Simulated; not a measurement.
# SnO2: the effect of functional

Crystal: SnO2.

```
Sn O
1.0
     0.00000    2.55687    2.55687
     2.55687    0.00000    2.55687
     2.55687    2.55687    0.00000
Sn O
1 2
Direct
  0.00000 0.00000 0.00000
  0.75000 0.75000 0.75000
  0.25000 0.25000 0.25000
```

Measurements of this composition are mostly on another form, of space group No. 136.

The cell isn't the ideal one: volume scaled by 0.98.

Alike in all runs:

* Program: an electronic-structure code
* Task: single point
* Potentials or basis: all-electron LAPW, scalar-relativistic
* Basis error allowed: 0.002 eV/atom
* k mesh: 9 × 9 × 9
* Occupations: fermi-dirac, width 0.05 eV
* Spin: no spin polarisation

Problem. One run gave: gap on the mesh none; pressure -8.8 GPa. Which functional did it use?
A. LDA
B. r2SCAN
C. PBEsol

Solution. A.

| functional | cutoff | gap on the mesh (eV) | pressure (GPa) |
| --- | --- | --- | --- |
| LDA | 322 eV (chosen from the basis error) | none | -8.8 |
| PBEsol | 322 eV (chosen from the basis error) | none | -3.4 |
| r2SCAN | 323 eV (chosen from the basis error) | 0.65 | -5.9 |

Caveats: spin-orbit coupling is left out, which moves the levels of the heavy elements (some runs); an odd mesh through Γ misses points on the zone boundary, where band edges often lie (some runs).

A gap of «none» marks a metal or a gap under the smearing width.

Wall-clock times with 3 atoms in the input: LDA single point, 3.8 s; PBEsol single point, 4.3 s; r2SCAN single point, 6.7 s. They ran on 2 threads of AMD EPYC 7R13 (Zen 3). Launch command: `dft run input.yaml --threads 2 --pin off --max-ram 6144MiB --backend cpu --events-out ev --progress --plain --runs-dir out`. This isn't a like-for-like benchmark. The hosts were shared, and the program was a development build.
